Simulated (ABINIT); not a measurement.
Runs of ABINIT 10.8.3 (patched build) on YN. It takes space group Fm-3m (No. 225, cubic). The conventional cell has a = 4.877 Å, b = 4.877 Å, c = 4.877 Å, α = 90.00°, β = 90.00°, γ = 90.00°. Y (site symmetry m-3m) has 6 N at 2.44 Å as nearest neighbours. Around N (site symmetry m-3m) lie 6 Y at 2.44 Å. 

| task | level | potentials or basis | k mesh | cutoff (eV) | smearing | fine-grid cutoff | most SCF steps | gap on the mesh (eV) | pressure (GPa) |
| --- | --- | --- | --- | --- | --- | --- | --- | --- | --- |
| band structure | TB-mBJ | JTH PAW LDA v2.0 | 9 × 9 × 9 | 844 | fermi-dirac 0.05 eV | 1442.2 eV | - | 1.22 | - |
| single point | PBE0 | PseudoDojo NC SR PBE v0.4.1 standard | 6 × 6 × 6 | 952 | fixed | - | 60 | 1.74 | (a) |
| band structure | LDA | JTH PAW LDA v2.0 | 9 × 9 × 9 | 707 | fermi-dirac 0.05 eV | 1306.15 eV | - | (b) | -6.1 |
| band structure | PBEsol | JTH PAW PBE v2.0 | 9 × 9 × 9 | 707 | fermi-dirac 0.05 eV | 1306.15 eV | - | 0.16 | -2.2 |

Alike in all rows: no spin polarisation; cell as given.

Q: Fill in the values left out.

A: (a) 0.2; (b) 0.15.

Caveats: the PAW data sets were made with another functional, which shifts forces and pressure a little (some runs); the constant c of TB-mBJ comes from the pseudo density here, which moves gaps by up to 0.3 eV between sets of potentials (some runs); the potentials were made for another functional, which shifts forces and pressure (some runs).

A k mesh can miss the band edges, and the runs leave out spin-orbit coupling on Y.

Not every run made on this cell is shown here.

Wall times with 2 atoms in the input: LDA band structure, 56 s on one thread; PBEsol band structure, 66 s on one thread; TB-mBJ band structure, 9.4 min on one thread; PBE0 single point, 25 min on 8 MPI ranks. They ran on Arm Neoverse V2 or Intel Xeon Platinum 8259CL (Skylake/Cascade Lake). Launch command of the longest: `mpirun --bind-to none -np 8 abinit run.abi > log 2>&1`. Each time covers all that its run computed. The hosts were shared with other jobs.
